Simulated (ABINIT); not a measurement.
Set up this calculation in ABINIT 10.8.3 (patched build), as the native input.

```yaml
Task: band structure
Functional: RPBE
Potentials_or_basis: JTH PAW PBE v2.0
Cutoff: 544 eV
k_mesh: 8 × 8 × 8
Occupations: fermi-dirac, width 0.05 eV
Spin: no spin polarisation
Fine-grid_cutoff: 1088.46 eV
Exchange_and_correlation_inside_the_PAW_spheres: full angular mesh (pawxcdev 0, this build's default; the released program takes 1)
```

AlAs:

```
As Al
1.0
     0.00000    2.83040    2.83040
     2.83040    0.00000    2.83040
     2.83040    2.83040    0.00000
As Al
1 1
Direct
  0.75000 0.75000 0.75000
  0.00000 0.00000 0.00000
```

The input as run:

run.abi

```
ndtset 2

pp_dirpath "./"
pseudos "As.GGA_PBE-JTH.xml, Al.GGA_PBE-JTH.xml"

acell 3*1.0
rprim
     0.0000000000     5.3486808231     5.3486808231
     5.3486808231     0.0000000000     5.3486808231
     5.3486808231     5.3486808231     0.0000000000
ntypat 2
znucl 33 13
natom 2
typat 1 2
xred
     0.7500000000     0.7500000000     0.7500000000
     0.0000000000     0.0000000000     0.0000000000

ecut 20.0
pawecutdg 40.0

ixc 15

occopt 3
tsmear 0.05 eV

nstep 100

iomode 3
prtwf 0
prteig 0
prtebands 0
enunit 2
prtden1 1

kptopt1 1
ngkpt1 8 8 8
nshiftk1 1
shiftk1 0.0 0.0 0.0
nband1 13
tolvrs1 1.0e-9

iscf2 -2
getden2 1
nband2 17
nbdbuf2 2
tolwfr2 1.0e-12
kptopt2 -9
ndivsm2 5
prteig2 1
kptbounds2
     0.0000000000     0.0000000000     0.0000000000
     0.5000000000     0.0000000000     0.5000000000
     0.5000000000     0.2500000000     0.7500000000
     0.3750000000     0.3750000000     0.7500000000
     0.0000000000     0.0000000000     0.0000000000
     0.5000000000     0.5000000000     0.5000000000
     0.6250000000     0.2500000000     0.6250000000
     0.5000000000     0.2500000000     0.7500000000
     0.5000000000     0.5000000000     0.5000000000
     0.3750000000     0.3750000000     0.7500000000
```

Potentials or basis: JTH PAW PBE v2.0.

Run with:

```bash
$ abinit run.abi > log 2>&1
```

Results of the run:

```json
{"Pressure": "4.1 GPa", "Band gap on the k mesh": "1.51 eV, indirect (least direct gap 2.18 eV)", "Band gap along the path": "1.51 eV, indirect (least direct gap 2.18 eV)", "Valence electrons inside the program's atomic spheres": "As 12.77; Al 0.74"}
```

Caveat: the PAW data sets were made with another functional, which shifts forces and pressure a little.

Wall time 62 s on 1 thread of Intel(R) Xeon(R) Platinum 8259CL CPU @ 2.50GHz (Skylake/Cascade Lake), on a shared host, peak memory 0.13 GiB.
